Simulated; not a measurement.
# WC: the effect of functional

The system is WC.

```
W C
1.0
     0.00000    2.17797    2.17797
     2.17797    0.00000    2.17797
     2.17797    2.17797    0.00000
W C
1 1
Direct
  0.00000 0.00000 0.00000
  0.50000 0.50000 0.50000
```

Measurements of this composition are mostly on another form, of space group No. 187.

The cell isn't the ideal one: volume scaled by 0.98.

Alike in all runs:

* Program: an electronic-structure code
* Task: single point
* Potentials or basis: all-electron LAPW, scalar-relativistic
* Basis error allowed: 0.001 eV/atom
* k mesh: 10 × 10 × 10
* Occupations: fermi-dirac, width 0.05 eV
* Spin: no spin polarisation

| functional | cutoff | pressure (GPa) |
| --- | --- | --- |
| LDA | 342 eV (chosen from the basis error) | ? |
| PBEsol | 341 eV (chosen from the basis error) | -2.9 |
| r2SCAN | 341 eV (chosen from the basis error) | 2.2 |

Task: What does the run with functional LDA give?

Result: Pressure -9.1 GPa.

Wall time of the runs with 2 atoms in the input: LDA single point, 20 s; PBEsol single point, 20 s; r2SCAN single point, 27 s. They ran on one thread of AMD EPYC 7R43 (Zen 3). Each time covers all that its run computed. The hosts were shared with other jobs. The program was a development build.
